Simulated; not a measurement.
Structures of BiPbClO₂: which is lowest?

Plane-wave DFT with scalar-relativistic PAW potentials, cutoff 420 eV, Γ-centred meshes chosen by cell and gap, Gaussian smearing with energies taken to zero width. Every cell was relaxed (cell and atoms) in a run of its own, within the symmetry of its start. Functional: PBE.

Relaxed structures (starts from databases or built by putting these elements on another compound's sites):
A. P4/nmm, 10 atoms in the computed cell, a = 3.807 Å, c = 13.597 Å; sites (symmetry × multiplicity) Bi 4mm × 2, Pb 4mm × 2, Cl -4m2 × 2, O 4mm × 2 + 4mm × 2; start: built
B. Cmcm, 10 atoms in the computed cell, a = 5.714 Å, b = 12.715 Å, c = 5.656 Å; sites (symmetry × multiplicity) Bi m2m × 4, Pb m2m × 4, Cl m2m × 4, O 2.. × 8; start: database

Rank them by energy. Could pressure change the order?

```tsv
structure	group	E − E(lowest) (meV/atom)	V (Å³/atom)	gap on mesh (eV)
B	Cmcm	0.0	20.55	2.15
A	P4/nmm	579	19.70	0.00
```

B is lowest, 579 meV/atom under A. A is denser by 0.84 Å³/atom, so pressure favours it: ΔE/ΔV, with ΔE in eV and 1 eV/Å³ = 160.2 GPa, gives about 110 GPa for equal enthalpy if both cells were rigid; at such pressures compression changes ΔV much, so this is a scale only. Other structures may lie lower than all of these, and vibrations aren't counted.

Spin-orbit coupling is left out, which matters for the bands of heavy elements. For Tl, Pb and Bi spin-orbit coupling shifts energies too.

Timing: of two timed runs behind this (PBE cell relaxation; inputs of 10 atoms), the shorter took 99 s of wall time and the longer 6.8 min, on one thread of Arm Neoverse V2 or Intel Xeon Platinum 8581C (Emerald Rapids). Launch command: `dft run input.yaml --threads 1 --pin off --max-ram 2560MiB --backend cpu --events-out ev --progress --plain --runs-dir out`. The hosts were shared with other jobs. The program was a development build.
